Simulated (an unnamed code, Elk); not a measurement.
NbRh: levels with and without spin–orbit coupling

```yaml
crystal:
  lattice:
    - [2.84200, 0.00000, 0.00000]
    - [0.00000, 2.84200, 0.00000]
    - [0.00000, 0.00000, 3.80900]
  atoms:
    - { symbol: Nb, position: [0.00000, 0.00000, 0.00000] }
    - { symbol: Rh, position: [0.50000, 0.50000, 0.50000] }
```

Atoms are numbered in the order listed.

The cell comes from COD entry 2310202, which wasn't checked; take it as a given geometry.

Levels of theory: DFT, PBE, all-electron APW+lo, Dirac cores, scalar-relativistic bands (Elk 11.2.3 with local patches); DFT, PBE, all-electron APW+lo, Dirac cores, scalar-relativistic bands with second-variational spin-orbit coupling (Elk 11.2.3 with local patches).

Settings: a Γ-centred 10×10×8 k mesh, Fermi–Dirac smearing of 0.0272 eV, R·Kmax = 8 on the mean sphere radius, lmax = 10, no spin polarisation; the unnamed code's LAPW agrees with Elk's plain run of this crystal in finding no gap (where the two part, Elk's levels and gaps are left out).

Levels between -8 and 5 eV, each run counted from its own valence-band top where it has a gap, else its Fermi level. Scalar levels are listed once for both spins; with the coupling every spinor state is counted. Levels near the edges of the range can cross them.

**Question.** At Γ (0.000, 0.000, 0.000) the scalar-relativistic levels are -7.10, -5.53, -5.03, -2.28 (×2), -0.96, -0.70, 1.19, 4.15 (×2), 4.39, 4.51. What are they with spin–orbit coupling?

**Answer.** -7.10 (×2), -5.54 (×2), -5.04 (×2), -2.36 (×2), -2.23 (×2), -0.99 (×2), -0.66 (×2), 1.19 (×2), 4.08 (×2), 4.18 (×2), 4.42 (×2), 4.50 (×2).

**Question.** At X (0.000, 0.500, 0.000) the scalar-relativistic levels are -3.86, -3.18, -3.11, -2.99, -1.82, -1.61, -1.47, -1.31, 1.23, 2.59, 2.81. What are they with spin–orbit coupling?

**Answer.** -3.87 (×2), -3.23 (×2), -3.09 (×2), -2.99 (×2), -1.83 (×2), -1.61 (×2), -1.47 (×2), -1.30 (×2), 1.23 (×2), 2.59 (×2), 2.81 (×2).

**Question.** At Z (0.000, 0.000, 0.500) the scalar-relativistic levels are -4.83, -4.38, -4.09, -2.49, -1.54 (×2), -1.49, -0.52, 1.31, 1.92 (×2), 4.04. What are they with spin–orbit coupling?

**Answer.** -4.83 (×2), -4.37 (×2), -4.11 (×2), -2.49 (×2), -1.77 (×2), -1.47 (×2), -1.36 (×2), -0.51 (×2), 1.28 (×2), 1.88 (×2), 1.98 (×2), 4.04 (×2).

Wall time of the runs with 2 atoms in the input: unnamed code, 81 s on one thread of Arm Neoverse V1. Some hosts were shared, and the unnamed code was a development build.
